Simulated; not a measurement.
# A run on ScAl2 that went wrong

The input below was meant for crystalline ScAl2, with r2SCAN, plane waves and PAW.

```yaml
crystal:
  lattice:
    - [0.0, 3.7776526849, 3.7776526849]
    - [3.7776526849, 0.0, 3.7776526849]
    - [3.7776526849, 3.7776526849, 0.0]
  atoms:
    - { symbol: Sc, position: [0.5, 0.5, 0.5] }
    - { symbol: Sc, position: [0.75, 0.75, 0.75] }
    - { symbol: Al, position: [0.125, 0.125, 0.125] }
    - { symbol: Al, position: [0.625, 0.125, 0.125] }
    - { symbol: Al, position: [0.125, 0.625, 0.125] }
    - { symbol: Al, position: [0.125, 0.125, 0.625] }
basis:
  ecutwfc: 500
kpoints:
  mp_grid: { grid: [8, 8, 8] }
hamiltonian:
  xc: r2scan
  functional: pbe
scf:
  occupations: { method: gaussian, width: 0.1 }
output:
  forces: true
  stress: true
  eigenvalues: true
```

Command:

```bash
dft run input.yaml --threads 1 --pin off --max-ram 2560MiB --backend cpu --events-out ev --progress --plain --runs-dir out
```

The program printed:

```text
Error: YAML parse error: error: line 19 column 3: unknown field `functional`, expected one of xc, dispersion, noncollinear_xc, pseudopotentials, hubbard, deformation_potential_offset, integrals
  --> <input>:19:3
   |
17 | hamiltonian:
18 |   xc: r2scan
19 |   functional: pbe
   |   ^ unknown field `functional`, expected one of xc, dispersion, noncollinear_xc, pseudopotentials, hubbard, deformation_potential_offset, integrals
20 | scf:
21 |   occupations: { method: gaussian, width: 0.1 }
   |
```

**Question.** Why did this happen?

**Answer.** The fault is a key that the program doesn't know. The parser takes only the keys that it knows. The cure is the key removed, its setting being given under the right name.

Mended input, as a difference:

```diff
 hamiltonian:
-  functional: pbe
```

With the mended input the run converges and gives a pressure of 0.03 GPa, no gap.

Time of the mended run: 22 s on 1 thread of Intel(R) Xeon(R) Processor @ 2.50GHz (Skylake/Cascade Lake), with other jobs on the host, peak memory 0.68 GiB.